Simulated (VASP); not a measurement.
Wanted: the native input for a VASP 6.6.1 run.

| Item | Value |
| --- | --- |
| Task | single point |
| Functional | PBE |
| Potentials or basis | VASP PAW PBE potentials, release 64 (Dy, C) |
| Cutoff | 520 eV |
| k mesh | 9 × 9 × 9 |
| Occupations | fermi-dirac, width 0.05 eV |
| Spin | collinear spin, ferromagnetic start |
| Starting moments | [5.0, 5.0, 0.0] μB |
| Further INCAR settings | ALGO = Normal; EDIFF = 1e-07; NBANDS = 33 |

The structure of Dy2C lies in POSCAR:

```
Dy2C
1.0
    1.7958892969      1.0368571690      6.1163944792
   -1.7958892969      1.0368571690      6.1163944792
    0.0000000000     -2.0737143380      6.1163944792
Dy C
2 1
Direct
    0.7397079200      0.7397079200      0.7397079200
    0.2602920800      0.2602920800      0.2602920800
    0.0000000000      0.0000000000      0.0000000000
```

The cell comes from a database or a generator and needn't be the stable form of this composition.

One way to write it, as run:

INCAR

```
ALGO = Normal
EDIFF = 1E-7
ENCUT = 520
GGA = PE
ISIF = 2
ISMEAR = -1
ISPIN = 2
LASPH = True
LCHARG = False
LMAXMIX = 6
LORBIT = 11
LREAL = False
LWAVE = False
MAGMOM = 5 5 0
NBANDS = 33
NELM = 120
PREC = Accurate
SIGMA = 0.05
```

KPOINTS

```
k-points
0
Gamma
  9 9 9
```

Potentials or basis: VASP PAW PBE potentials, release 64 (Dy, C).

Command:

```console
$ cat potpaw_PBE.64/Dy/POTCAR potpaw_PBE.64/C/POTCAR > POTCAR
$ mpirun -np 1 vasp_std > vasp.out
```

Results of the run:

* Pressure: 1.5 GPa
* Largest force: 0.191 eV/Å
* Band gap on the k mesh: none (metal or under the smearing width)
* Net moment: 10.28 μB per cell
* Site moments: Dy +4.80; C -0.01 μB
* Valence electrons inside the program's atomic spheres: Dy 17.78; C 2.31

Caveat: the magnetic or orbital state may not be the lowest; spin-orbit coupling is left out, which moves the levels of the heavy elements; without U or exact exchange the f levels are misplaced, which can close gaps and shift moments and volumes.

Wall time 39 min on 1 thread of Intel(R) Xeon(R) 6975P-C (Granite Rapids), with other jobs on the host, peak memory 0.63 GiB.
